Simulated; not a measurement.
**Ti across functionals**

```
Ti
1.0
    -1.62582    1.62582    1.62582
     1.62582   -1.62582    1.62582
     1.62582    1.62582   -1.62582
Ti
1
Direct
  0.00000 0.00000 0.00000
```

Structure from Materials Project entry mp-73 (possibly hypothetical), not relaxed further.

One fixed cell is solved with several functionals by all-electron LAPW, scalar-relativistically. A positive pressure means that the functional wants a larger cell.

Sampling and basis: a Γ-centred 18×18×18 k mesh, Fermi–Dirac smearing of 0.05 eV, basis error target 1 meV/atom, no spin polarisation.

```json
{"setting": "r²SCAN", "P (GPa)": "0.10", "lowest level at Γ above −25 eV, from the valence-band top or, without a gap, the Fermi level (eV)": "-6.39"}
{"setting": "LDA", "P (GPa)": "-8.42", "lowest level at Γ above −25 eV, from the valence-band top or, without a gap, the Fermi level (eV)": "-5.88"}
{"setting": "PBEsol", "P (GPa)": "-4.06", "lowest level at Γ above −25 eV, from the valence-band top or, without a gap, the Fermi level (eV)": "-5.95"}
{"setting": "PBE", "P (GPa)": "0.42", "lowest level at Γ above −25 eV, from the valence-band top or, without a gap, the Fermi level (eV)": "-5.95"}
```

Cost: 4 timed runs behind this needed 4.9 to 9.6 s of wall time each, on one thread of Arm Neoverse V2 or Intel Xeon 6975P-C (Granite Rapids). Launch command: `dft run input.yaml --threads 1 --pin off --max-ram 2048MiB --backend cpu --events-out ev --progress --plain --runs-dir out`. The hosts were shared, so the times are rough. The program was a development build.
